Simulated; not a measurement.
# Straining Cu

The calculation used an electronic-structure code, DFT PBEsol, scalar-relativistic, plane waves, PAW. Settings: 420 eV cutoff, 20×20×14 k-mesh, Gaussian smearing of 0.10 eV, no spin polarisation.

Starting point, cell and atoms relaxed:

```xyz
2
Lattice="1.7817 1.7817 0.0000 -1.7817 1.7817 0.0000 0.0000 0.0000 3.5634" Properties=species:S:1:pos:R:3 pbc="T T T"
Cu    0.0000    0.0000    0.0000
Cu    0.0000    1.7817    1.7817
```

Deformation: uniaxial strain along c, with the lengths of a and b and the atoms relaxed and the angles held, all within the symmetry that the strain leaves. Energies are extrapolated to zero smearing. Stress is positive in compression, on the Cartesian axes of the cell above. On this cell's mesh the reference holds a stress of up to 0.11 GPa.

Strains computed: -6.0, -4.0, -2.0, +2.0, +4.0, +6.0 %.

(1) At which strain does the energy stand 1.7 meV/atom over the relaxed crystal with σxx = 0.01, σyy = 0.01, σzz = -2.25 GPa?

## Answers

(1) +2.0 %.

Cost: 7 runs of about 8.8 core-minutes in all, on Arm Neoverse V1 (shared hosts).